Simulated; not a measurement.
**All-electron card of Ca3BiN**

```
Ca Bi N
1.0
     4.88840    0.00000    0.00000
     0.00000    4.88840    0.00000
     0.00000    0.00000    4.88840
Ca Bi N
3 1 1
Direct
  0.00000 0.50000 0.50000
  0.50000 0.00000 0.50000
  0.50000 0.50000 0.00000
  0.00000 0.00000 0.00000
  0.50000 0.50000 0.50000
```

Atoms are numbered in the order listed.

The cell is COD entry 1527230, as deposited and not checked against the literature; nothing was relaxed.

Spin–orbit coupling is left out, though it moves levels of the heavy atoms by tenths of an eV or more.

Methods: DFT, PBE, all-electron LAPW, scalar-relativistic; DFT, PBE, PAW with the program's default frozen-core files, scalar-relativistic; DFT, PBE, all-electron PAW with datasets made for the crystal, scalar-relativistic.

For LAPW: a Γ-centred 5×5×5 k mesh, Fermi–Dirac smearing of 0.01 eV, basis error target 1 meV/atom, no spin polarisation. PAW takes a cutoff of 420 eV at this cell. The crystal-made all-electron datasets (AE datasets) take a cutoff of 260 eV at this cell. The runs share mesh, smearing and spin set-up. Values come from LAPW unless marked.

Spin–orbit coupling is left out, which moves gradients at and beside heavy atoms by some per cent and at worst by a factor of two.

| Property | Result |
| --- | --- |
| Bader charges (from the PAW run) | Ca1 +1.32, Bi4 -1.97, N5 -1.99 e |
| Pressure at this cell | 8.0 kbar |
| Volume per atom | 23.36 Å³ |

(1) Give the computed value. Löwdin charges (with 1.06 e of the cell spilling out of the atomic basis, so their sizes and signs hang on that basis).

(2) Predict this quantity. Field gradients Vzz (crystal-made datasets).

(3) Predict this quantity. Band gap.

Results:

(1) Ca1 1.51, Bi4 -1.72, N5 -1.77 e.

(2) Ca1 -8.80 (η = 0.00), Bi4 0 (under 0.004), N5 0 (under 0.004) in 10²¹ V/m².

(3) 0.38 eV, direct at Γ (so small a gap may close at points that the mesh and path miss).

Time and hardware: 3 timed runs behind this (inputs of 5 atoms) needed 24 to 31 s of wall time each, on 2 threads (processor not recorded). The program was a development build.
